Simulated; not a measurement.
WN₂ (P6_3/mmc) from a database of computed structures, relaxed with r2SCAN. It is hexagonal, P6_3/mmc (No. 194); a = 2.916 Å, c = 7.747 Å in the conventional setting, 9.51 Å³ an atom. Around W lie 6 N at 2.09 Å and 6 W at 2.92 Å; around N lie 1 N at 1.40 Å and 3 W at 2.09 Å.

The axes x, y and z are those of this cell:
```
CELL_PARAMETERS angstrom
2.91597 0.00000 0.00000
-1.45799 2.52530 0.00000
0.00000 0.00000 7.74671
ATOMIC_POSITIONS crystal
W 0.33333 0.66667 0.75000
W 0.66667 0.33333 0.25000
N 0.00000 0.00000 0.90951
N 0.00000 0.00000 0.09049
N 0.00000 0.00000 0.40951
N 0.00000 0.00000 0.59049
```

Unstrained: With PBE the valence top lies at H and the conduction bottom at Γ–K (0.80 of the way from Γ), 1.275 eV higher; the smallest vertical gap, at H, is 1.731 eV. With r2SCAN the valence top lies at H and the conduction bottom at Γ–K (0.80 of the way from Γ), 1.411 eV higher; the smallest vertical gap, at H, is 1.807 eV. With HSE06 the valence top lies at H and the conduction bottom at Γ–K (0.80 of the way from Γ), 1.911 eV higher; the smallest vertical gap, at H, is 2.191 eV. Meshes: PBE 12×12×4, r2SCAN 12×12×4, HSE06 6×6×2. Strains are changes of length per length. After each strain the atoms were relaxed again with r2SCAN in this cell and within any symmetry left, so distortions that break it or need a larger cell weren't tested; points keep the names that they have in the unstrained zone. (Simulation; spin polarisation is off.)

**Question.** Estimate what isotropic +3.83 % on every length does to the gap.

**Answer.** PBE: the gap goes from 1.275 to 0.922 eV (-0.353 eV). r2SCAN: the gap goes from 1.411 to 1.055 eV (-0.356 eV). HSE06: the gap goes from 1.911 to 1.521 eV (-0.390 eV). The r2SCAN energy rises by 133.5 meV an atom.

**Question.** Apply uniaxial -2.59 % along y, other directions held. How far does the gap move, against the unstrained cell?

**Answer.** PBE: the gap goes from 1.275 to 1.259 eV (-0.016 eV); the edges go from H → Γ–K (0.80) to (0.341, 0.328, 0.492) → (0.271, 0.263, 0). r2SCAN: the gap goes from 1.411 to 1.401 eV (-0.010 eV); the edges go from H → Γ–K (0.80) to (0.341, 0.328, 0.492) → (0.271, 0.263, 0). HSE06: the gap goes from 1.911 to 1.917 eV (+0.006 eV); the edges go from H → Γ–K (0.80) to (0.341, 0.328, 0.492) → (0.271, 0.263, 0). The r2SCAN energy rises by 12.8 meV an atom.

**Question.** For epitaxial -1.35 % in the xy plane, how far does the free direction move, and what happens to the gap?

**Answer.** The normal strain at zero normal stress is +0.56 %, 0.41 of the in-plane strain with the sign turned. PBE: the gap goes from 1.275 to 1.214 eV (-0.061 eV). r2SCAN: the gap goes from 1.411 to 1.358 eV (-0.053 eV). HSE06: the gap goes from 1.911 to 1.871 eV (-0.040 eV).

Spin-orbit coupling is left out, which matters wherever the heavy atoms make up the band edges.

Where an edge lies off the special points, it is a point of the mesh or the k point where a search put PBE's edge or least direct gap, reused for the other functionals, whose own edges may lie a little apart.

Coordinates of k points refer to the reciprocal vectors of the primitive cell of the runs.

The meshes of the hybrids are coarse, so their gaps aren't converged to the digits shown.

Wall time of the runs with 6 atoms in the input: PBE single point (4 runs), 2.2 to 4.1 s each; r2SCAN single point (4 runs), 4.5 to 11 s each; HSE06 single point (4 runs), 30 to 45 s each. They ran on 4 threads of Arm Neoverse V1. Launch command: `dft run input.yaml --threads 4 --pin off --max-ram 4608MiB --backend cpu --events-out ev --progress --plain --runs-dir out`. This isn't a like-for-like benchmark. The hosts were shared, and the program was a development build.
